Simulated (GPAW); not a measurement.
A run of GPAW 26.7.0 is set up as follows.

File run.py:

```python
from ase import Atoms
from ase.eos import EquationOfState
from ase.io import Trajectory
from ase.units import GPa
from gpaw import GPAW, PW

atoms = Atoms(['Ti', 'Si'],
              cell=[[3.798949, 0.0, 0.0],
                    [0.0, 1.806697, 2.139481],
                    [0.0, -1.806697, 2.139481]],
              scaled_positions=[[0.0, 0.044836, 0.044836],
                                [0.5, 0.556664, 0.556664]],
              pbc=True)

traj = Trajectory('eos.traj', 'w')
volumes, energies = [], []
for x in [0.94, 0.96, 0.98, 1.0, 1.02, 1.04, 1.06]:
    a = atoms.copy()
    a.set_cell(atoms.cell * x**(1 / 3), scale_atoms=True)
    calc = GPAW(mode=PW(600),
                xc='PBE',
                kpts={'size': (7, 10, 10), 'gamma': True},
                occupations={'name': 'fermi-dirac', 'width': 0.05},
                nbands=18,
                convergence={'density': 1e-05, 'energy': 1e-05},
                maxiter=150,
                txt=f'eos-{x:.2f}.txt')
    a.calc = calc
    energies.append(a.get_potential_energy(force_consistent=True))
    volumes.append(a.get_volume())
    p = -a.get_stress()[:3].mean() / GPa
    calc.write(f'eos-{x:.2f}.gpw')
    traj.write(a)
    print(f'{x:.2f} {volumes[-1]:10.4f} A^3 {energies[-1]:14.6f} eV {p:9.3f} GPa', flush=True)

v0, e0, B = EquationOfState(volumes, energies, eos='birchmurnaghan').fit()
print(f'V0 = {v0:.4f} A^3, E0 = {e0:.6f} eV, B0 = {B / GPa:.2f} GPa')
```

Potentials or basis: GPAW PAW data sets (gpaw-data 1.2.1), pw.

Run with:

```bash
$ OMP_NUM_THREADS=1 python run.py
```

**Question.** What does it give for the pressure derivative of the bulk modulus?

**Answer.** 4.1.

**Question.** What does it give for the bulk modulus at fixed shape and positions?

**Answer.** 137 GPa.

**Question.** Predict the equilibrium volume.

**Answer.** 14.74 Å³/atom.

Energy against volume, from the lowest point:
| volume (Å³/atom) | energy (meV/atom) |
| --- | --- |
| 13.803 | 28.18 |
| 14.097 | 12.76 |
| 14.391 | 3.54 |
| 14.684 | 0.00 |
| 14.978 | 1.52 |
| 15.272 | 7.62 |
| 15.566 | 17.93 |

Caveat: the cell was scaled at fixed shape and fractional positions, which overstates the stiffness of a crystal with free parameters, most of all of layers and chains.

Timing: the PBE equation of state behind this (2 atoms in its input) took 3.4 min (wall time) on one thread of Arm Neoverse V2. The host was shared, so the time is rough.
